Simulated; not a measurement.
**Notes on Ni$_{3}$Sn$_{2}$S$_{2}$**

```
CELL_PARAMETERS angstrom
2.75745 1.59201 4.43964
-2.75745 1.59201 4.43964
0.00000 -3.18402 4.43964
ATOMIC_POSITIONS crystal
Sn 0.50000 0.50000 0.50000
S 0.21780 0.21780 0.21780
S 0.78220 0.78220 0.78220
Ni 0.50000 0.50000 0.00000
Ni 0.00000 0.50000 0.50000
Ni 0.50000 0.00000 0.50000
Sn 0.00000 0.00000 0.00000
```

The numbers come from plane-wave PAW DFT: r2SCAN, with U_eff = 1.9 eV on Ni d (all-electron-ortho-atomic projectors), collinear spin, 500 eV, 5×5×5 Γ-centred k points, methfessel-paxton occupations (width 0.0198 eV). Nothing was relaxed.

No atom carries over 0.3 μB, and the net moment is 0.13 μB a cell; the state need not be the lowest.

(1) Which atom feels the largest force, and which way?

(2) Is there a gap?

(3) Describe some of the short contacts.

(4) What does the stress say?

Origin: a database entry at a rescaled volume.

Answers

(1) The largest is on S2 (and as large on other atoms): 0.79 eV/Å, components (0.00, 0.00, 0.79). It makes 46° with the line to a nearest neighbour, Ni4 at 2.21 Å.

(2) It is a metal, with about 2.9 states/eV a cell as the mean within 0.25 eV of the Fermi level, mostly Ni d (53 %), S p (19 %) and Sn p (12 %).

(3) S–Ni at 2.21 Å: least valence density 0.60 e/Å³ and ELF 0.27 there. Sn–Ni at 2.73 Å: least valence density 0.27 e/Å³ and ELF 0.34 there. Sn–S at 2.90 Å: least valence density 0.22 e/Å³ and ELF 0.26 there. These are pseudo-fields; inside the PAW spheres they differ from the all-electron ones.

(4) The pressure is -4.0 GPa (compression positive), so with the atoms held at these fractions the cell would first shrink. The principal stresses -5.5, -3.4, -3.2 GPa differ, so its shape would change too.

Timing: the run behind this (7 atoms in its input) took 4 min of wall time on one thread (processor not recorded). The program was a development build.
